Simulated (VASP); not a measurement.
The system is ZrS.

```xyz
2
Lattice="0.0000 2.6143 2.6143 2.6143 0.0000 2.6143 2.6143 2.6143 0.0000" Properties=species:S:1:pos:R:3 pbc="T T T"
Zr    0.0000    0.0000    0.0000
S     2.6143    2.6143    2.6143
```

| Quantity | Value |
| --- | --- |
| Program | VASP 6.6.1 |
| Task | relaxation of cell and atoms |
| Functional | PBE |
| Dispersion | D3(BJ) |
| Potentials or basis | VASP PAW PBE potentials, release 64 (Zr_sv, S) |
| Cutoff | 600 eV |
| k mesh | 14 × 14 × 14 |
| Occupations | gaussian, width 0.1 eV |
| Spin | no spin polarisation |

At the start: pressure -4.6 GPa; volume 17.87 Å³/atom.

Task: How do energy, volume and symmetry change on relaxing?

Result: Over 3 steps the energy falls by 9.1 meV/atom and the volume is 17.26 Å³/atom (-3.4 %); space group Fm-3m (No. 225, to 0.05 Å).

Step by step:
| step | energy change (eV) | largest force (eV/Å) | pressure (GPa) | volume (Å³) |
| --- | --- | --- | --- | --- |
| 1 | 0.0000 | 0.0000 | -4.64 | 35.73 |
| 2 | 0.0095 | 0.0000 | 6.59 | 33.12 |
| 3 | -0.0182 | 0.0000 | -0.04 | 34.53 |

Final structure:
```
Zr S
1.0
     0.00000    2.58457    2.58457
     2.58457    0.00000    2.58457
     2.58457    2.58457    0.00000
Zr S
1 1
Direct
  0.00000 0.00000 0.00000
  0.50000 0.50000 0.50000
```

Time and hardware: the PBE+D3(BJ) cell relaxation behind this (2 atoms in its input) took 78 s (wall time) on one MPI rank of AMD EPYC 9R45 (Zen 5). Command: `mpirun -np 1 vasp_std > vasp.out`. The host was shared with other jobs, which can slow a run.
